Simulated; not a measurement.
This script for an SCF with some post-processing of ScPd3, space group Pm-3m with the program through its Python package holds a mistake.

Script `analyse.py`:
```python
# -*- coding: utf-8 -*-
"""Electronic structure of ScPd3, looked at from several sides."""

from pathlib import Path
import itertools
import logging
import sys

import dft as az
from ase.data import atomic_numbers
from ase.io.cube import read_cube_data
from ase.units import Bohr
import matplotlib.pyplot as plt
import numpy as np
import pandas as pd
import spglib

logging.basicConfig(stream=sys.stdout, format="%(levelname)s:%(name)s:%(message)s")
log = logging.getLogger("scpd3")
log.setLevel(logging.INFO)

CUTOFF_EV = 510
OCCUPATIONS = "fermi_dirac"
WIDTH_EV = 0.15


def main():
    lattice = az.Lattice.of(
        [3.982, 0.0, 0.0],
        [0.0, 3.982, 0.0],
        [0.0, 0.0, 3.982],
    )
    sites = [
        ("Sc", [0.0, 0.0, 0.0]),
        ("Pd", [0.0, 0.5, 0.5]),
        ("Pd", [0.5, 0.0, 0.5]),
        ("Pd", [0.5, 0.5, 0.0]),
    ]
    xtal = az.Crystal(lattice=lattice)
    for symbol, position in sites:
        xtal = xtal.atom(symbol, position)

    model = (
        xtal.calculation()
        .functional(az.Functional.LDA)
        .basis(CUTOFF_EV)
        .kpoints(5)
        .occupations(OCCUPATIONS, width=WIDTH_EV)
        .density()
        .output_files(volumetric_format=["cube", "npy"])
        .density_of_states(energy_step=0.05, projected=True)
        .bader_charges()
    )
    planned = model.session().plan(threads=1)
    facts = planned.describe()
    print("plan:", facts["n_bands"], "bands,", len(facts["kpoints_frac"]), "k-points, plane waves", facts["n_pw_range"], "grid", facts["fft_dense"])
    done = planned.execute()
    report = done.report

    energy = report["free_energy_ev"]
    log.info("ScPd3: {:.6f} eV = {:.6f} Ry = {:.6f} Ha".format(energy, energy / 13.605693, energy / 27.211386))
    log.info("Fermi level {:.4f} eV, {} k-points, {} symmetry operations".format(report.fermi_energy_ev, report["n_kpoints"], report["n_symmetry_ops"]))

    spg_cell = (done.lattice.cell_ang, [s.position_frac for s in done.lattice.sites], [atomic_numbers[s.symbol] for s in done.lattice.sites])
    # space group as spglib finds it
    found = spglib.get_symmetry_dataset(spg_cell, symprec=1e-3)
    print(found.international, found.number, "point group", found.pointgroup)
    for site, letter, group in zip(done.lattice.sites, found.wyckoffs, found.site_symmetry_symbols):
        log.info(f"  {site.symbol:2s} Wyckoff {letter}  site symmetry {group}")

    # cube files hold the density in electrons per cubic bohr
    folder = Path(done.write_results("cubes"))
    print("\n".join((folder / "rho.cube").read_text().splitlines()[: 6 + 4]))
    values, cube_atoms = read_cube_data(str(folder / "rho.cube"))
    print("electrons from the file:", round(values.mean() * cube_atoms.get_volume() / Bohr ** 3, 3))

    dos = done.density_of_states()
    energy = np.asarray(dos.energies_ev) - dos.fermi_ev
    projected = done.projected_density_of_states()
    # electrons in each projected shell, from the curves below the Fermi level
    step = energy[1] - energy[0]
    for index, site in enumerate(projected.sites):
        for shell in site.shells:
            curve = sum(np.sum(part.g_bin_mean_per_ev, axis=0) for part in shell.curves)
            log.info(f"site {index} {site.species:2s} {shell.label:3s} filled {curve[energy <= 0].sum() * step:7.3f}  at E_F {np.interp(0, energy, curve):7.3f} /eV")

    # valence electrons inside a sphere about each atom
    rho = done.density()
    total = sum(channel.density_e_per_ang3 for channel in rho.channels[:2])
    grid_cell = np.asarray(rho.fft_grid_basis) @ done.lattice.cell_ang
    mesh = np.stack(np.meshgrid(*[np.arange(n) / n for n in rho.dims], indexing="ij"), axis=-1)
    for site in done.lattice.sites:
        offset = mesh - site.position_ang @ np.linalg.inv(grid_cell)
        offset -= offset.round()
        distance = np.min([np.linalg.norm((offset + shift) @ grid_cell, axis=-1) for shift in itertools.product((-1, 0, 1), repeat=3)], axis=0)
        inside = [total[distance < radius].sum() * rho.cell_volume_ang3 / total.size for radius in (0.8, 1.0, 1.2)]
        print(site.symbol, "electrons within 0.8, 1.0, 1.2 A:", np.round(inside, 2))

    field = sum(channel.density_e_per_ang3 for channel in done.density().channels[:2])
    fig, ax = plt.subplots(figsize=(4, 3.4))
    shown = ax.imshow(np.log10(np.clip(field[:, :, 0].T, 1e-3, None)), origin="lower", extent=(0, 1, 0, 1))
    fig.colorbar(shown, label="log10 density (e/A^3)")
    ax.set(xlabel="fraction of grid vector 1", ylabel="fraction of grid vector 2")
    fig.savefig("density_plane.png", dpi=100)
    log.info(f"plane through the origin: {field[:, :, 0].min():.4f} to {field[:, :, 0].max():.4f} e/A^3")

    basins = done.bader_charges()
    frame = pd.DataFrame([(a.symbol, a.partial_charge_e, a.basin.volume_ang3) for a in basins.atoms], columns=["atom", "charge (e)", "volume (A^3)"])
    print(frame.round(3).to_string())
    print("sum of charges", round(frame["charge (e)"].sum(), 4), " sum of volumes", round(frame["volume (A^3)"].sum(), 3))


if __name__ == "__main__":
    main()
```

Output of `python analyse.py`:
```text
plan: 40 bands, 10 k-points, plane waves [1639, 1671] grid [30, 30, 30]
INFO:scpd3:ScPd3: -22626.368705 eV = -1663.007441 Ry = -831.503721 Ha
Traceback (most recent call last):
  File "analyse.py", line 114, in <module>
    main()
    ~~~~^^
  File "analyse.py", line 62, in main
    log.info("Fermi level {:.4f} eV, {} k-points, {} symmetry operations".format(report.fermi_energy_ev, report["n_kpoints"], report["n_symmetry_ops"]))
                                                                                 ^^^^^^^^^^^^^^^^^^^^^^
AttributeError: 'dict' object has no attribute 'fermi_energy_ev'
```

Why does it end like this?

The fault: the report is a dict and is read by key. The correction:

Script `analyse.py`:
```python
# -*- coding: utf-8 -*-
"""Electronic structure of ScPd3, looked at from several sides."""

from pathlib import Path
import itertools
import logging
import sys

import dft as az
from ase.data import atomic_numbers
from ase.io.cube import read_cube_data
from ase.units import Bohr
import matplotlib.pyplot as plt
import numpy as np
import pandas as pd
import spglib

logging.basicConfig(stream=sys.stdout, format="%(levelname)s:%(name)s:%(message)s")
log = logging.getLogger("scpd3")
log.setLevel(logging.INFO)

CUTOFF_EV = 510
OCCUPATIONS = "fermi_dirac"
WIDTH_EV = 0.15


def main():
    lattice = az.Lattice.of(
        [3.982, 0.0, 0.0],
        [0.0, 3.982, 0.0],
        [0.0, 0.0, 3.982],
    )
    sites = [
        ("Sc", [0.0, 0.0, 0.0]),
        ("Pd", [0.0, 0.5, 0.5]),
        ("Pd", [0.5, 0.0, 0.5]),
        ("Pd", [0.5, 0.5, 0.0]),
    ]
    xtal = az.Crystal(lattice=lattice)
    for symbol, position in sites:
        xtal = xtal.atom(symbol, position)

    model = (
        xtal.calculation()
        .functional(az.Functional.LDA)
        .basis(CUTOFF_EV)
        .kpoints(5)
        .occupations(OCCUPATIONS, width=WIDTH_EV)
        .density()
        .output_files(volumetric_format=["cube", "npy"])
        .density_of_states(energy_step=0.05, projected=True)
        .bader_charges()
    )
    planned = model.session().plan(threads=1)
    facts = planned.describe()
    print("plan:", facts["n_bands"], "bands,", len(facts["kpoints_frac"]), "k-points, plane waves", facts["n_pw_range"], "grid", facts["fft_dense"])
    done = planned.execute()
    report = done.report

    energy = report["free_energy_ev"]
    log.info("ScPd3: {:.6f} eV = {:.6f} Ry = {:.6f} Ha".format(energy, energy / 13.605693, energy / 27.211386))
    log.info("Fermi level {:.4f} eV, {} k-points, {} symmetry operations".format(report["fermi_energy_ev"], report["n_kpoints"], report["n_symmetry_ops"]))

    spg_cell = (done.lattice.cell_ang, [s.position_frac for s in done.lattice.sites], [atomic_numbers[s.symbol] for s in done.lattice.sites])
    # space group as spglib finds it
    found = spglib.get_symmetry_dataset(spg_cell, symprec=1e-3)
    print(found.international, found.number, "point group", found.pointgroup)
    for site, letter, group in zip(done.lattice.sites, found.wyckoffs, found.site_symmetry_symbols):
        log.info(f"  {site.symbol:2s} Wyckoff {letter}  site symmetry {group}")

    # cube files hold the density in electrons per cubic bohr
    folder = Path(done.write_results("cubes"))
    print("\n".join((folder / "rho.cube").read_text().splitlines()[: 6 + 4]))
    values, cube_atoms = read_cube_data(str(folder / "rho.cube"))
    print("electrons from the file:", round(values.mean() * cube_atoms.get_volume() / Bohr ** 3, 3))

    dos = done.density_of_states()
    energy = np.asarray(dos.energies_ev) - dos.fermi_ev
    projected = done.projected_density_of_states()
    # electrons in each projected shell, from the curves below the Fermi level
    step = energy[1] - energy[0]
    for index, site in enumerate(projected.sites):
        for shell in site.shells:
            curve = sum(np.sum(part.g_bin_mean_per_ev, axis=0) for part in shell.curves)
            log.info(f"site {index} {site.species:2s} {shell.label:3s} filled {curve[energy <= 0].sum() * step:7.3f}  at E_F {np.interp(0, energy, curve):7.3f} /eV")

    # valence electrons inside a sphere about each atom
    rho = done.density()
    total = sum(channel.density_e_per_ang3 for channel in rho.channels[:2])
    grid_cell = np.asarray(rho.fft_grid_basis) @ done.lattice.cell_ang
    mesh = np.stack(np.meshgrid(*[np.arange(n) / n for n in rho.dims], indexing="ij"), axis=-1)
    for site in done.lattice.sites:
        offset = mesh - site.position_ang @ np.linalg.inv(grid_cell)
        offset -= offset.round()
        distance = np.min([np.linalg.norm((offset + shift) @ grid_cell, axis=-1) for shift in itertools.product((-1, 0, 1), repeat=3)], axis=0)
        inside = [total[distance < radius].sum() * rho.cell_volume_ang3 / total.size for radius in (0.8, 1.0, 1.2)]
        print(site.symbol, "electrons within 0.8, 1.0, 1.2 A:", np.round(inside, 2))

    field = sum(channel.density_e_per_ang3 for channel in done.density().channels[:2])
    fig, ax = plt.subplots(figsize=(4, 3.4))
    shown = ax.imshow(np.log10(np.clip(field[:, :, 0].T, 1e-3, None)), origin="lower", extent=(0, 1, 0, 1))
    fig.colorbar(shown, label="log10 density (e/A^3)")
    ax.set(xlabel="fraction of grid vector 1", ylabel="fraction of grid vector 2")
    fig.savefig("density_plane.png", dpi=100)
    log.info(f"plane through the origin: {field[:, :, 0].min():.4f} to {field[:, :, 0].max():.4f} e/A^3")

    basins = done.bader_charges()
    frame = pd.DataFrame([(a.symbol, a.partial_charge_e, a.basin.volume_ang3) for a in basins.atoms], columns=["atom", "charge (e)", "volume (A^3)"])
    print(frame.round(3).to_string())
    print("sum of charges", round(frame["charge (e)"].sum(), 4), " sum of volumes", round(frame["volume (A^3)"].sum(), 3))


if __name__ == "__main__":
    main()
```

After the fix:

```console
$ python analyse.py
plan: 40 bands, 10 k-points, plane waves [1639, 1671] grid [30, 30, 30]
INFO:scpd3:ScPd3: -22626.368705 eV = -1663.007441 Ry = -831.503721 Ha
INFO:scpd3:Fermi level 17.2709 eV, 10 k-points, 48 symmetry operations
Pm-3m 221 point group m-3m
INFO:scpd3:  Sc Wyckoff a  site symmetry m-3m
INFO:scpd3:  Pd Wyckoff c  site symmetry 4/mm.m
INFO:scpd3:  Pd Wyckoff c  site symmetry 4/mm.m
INFO:scpd3:  Pd Wyckoff c  site symmetry 4/mm.m
dft rho
values in e/bohr^3 (x slowest, z fastest)
    4    0.000000    0.000000    0.000000
   30    0.250830    0.000000    0.000000
   30    0.000000    0.250830    0.000000
   30    0.000000    0.000000    0.250830
   21   21.000000    0.000000    0.000000    0.000000
   46   46.000000    0.000000    3.762445    3.762445
   46   46.000000    3.762445    0.000000    3.762445
   46   46.000000    3.762445    3.762445    0.000000
electrons from the file: 65.0
INFO:scpd3:site 0 Sc 3S  filled   1.993  at E_F   0.002 /eV
INFO:scpd3:site 0 Sc 4S  filled   1.527  at E_F   0.188 /eV
INFO:scpd3:site 0 Sc 3P  filled   5.998  at E_F   0.000 /eV
INFO:scpd3:site 0 Sc 3D  filled   2.125  at E_F   0.336 /eV
INFO:scpd3:site 1 Pd 4S  filled   1.993  at E_F   0.000 /eV
INFO:scpd3:site 1 Pd 4P  filled   5.994  at E_F   0.001 /eV
INFO:scpd3:site 1 Pd 4D  filled   9.429  at E_F   0.318 /eV
INFO:scpd3:site 2 Pd 4S  filled   1.993  at E_F   0.000 /eV
INFO:scpd3:site 2 Pd 4P  filled   5.994  at E_F   0.001 /eV
INFO:scpd3:site 2 Pd 4D  filled   9.429  at E_F   0.318 /eV
INFO:scpd3:site 3 Pd 4S  filled   1.993  at E_F   0.000 /eV
INFO:scpd3:site 3 Pd 4P  filled   5.994  at E_F   0.001 /eV
INFO:scpd3:site 3 Pd 4D  filled   9.429  at E_F   0.318 /eV
Sc electrons within 0.8, 1.0, 1.2 A: [6.95 8.19 8.93]
Pd electrons within 0.8, 1.0, 1.2 A: [12.52 14.78 16.19]
Pd electrons within 0.8, 1.0, 1.2 A: [12.52 14.78 16.19]
Pd electrons within 0.8, 1.0, 1.2 A: [12.52 14.78 16.19]
INFO:scpd3:plane through the origin: 0.1245 to 13.9500 e/A^3
  atom  charge (e)  volume (A^3)
0   Sc       1.534        10.306
1   Pd      -0.511        17.611
2   Pd      -0.511        17.611
3   Pd      -0.511        17.611
sum of charges 0.0  sum of volumes 63.14
```

What to keep in mind:
- Absolute energies stand on the zero of these potentials, so only differences at equal settings mean something. A total without «per atom» is that of the cell as typed.
- For a metal this k-point mesh is coarse: on a finer one energies can move by several to tens of meV an atom and pressures by half a GPa or more, differences at one mesh by less.
- An absolute Fermi energy rests on an arbitrary zero of the periodic potential and has no direct meaning.
- Projections exist only for the shells that the potentials hold, some of them semicore, and samples at single energies can miss narrow peaks.
- Bader volumes count only the part of each basin above a small density, so their sum can fall short of the cell.
- A Fermi-Dirac width this large means warm electrons, whose thermal share enters the free energy.
- Densities and potentials on the grid are those of the valence electrons, and inside the cores they hang on the potentials used.
- The structure is a deposited one; some such entries were measured under pressure or heat, so a shift against it needn't be the functional's error alone.
- The computed bands are complete only to about 3.9 eV above the Fermi level; beyond that the density of states is undercounted.
- Timing: 17 s on 1 thread of Arm Neoverse V1, on a shared host, peak memory 0.5 GiB.

(A comment or docstring line of the script was reworded after the run, the code is as it ran; lines on the test bed's own set-up are left out of the output.)
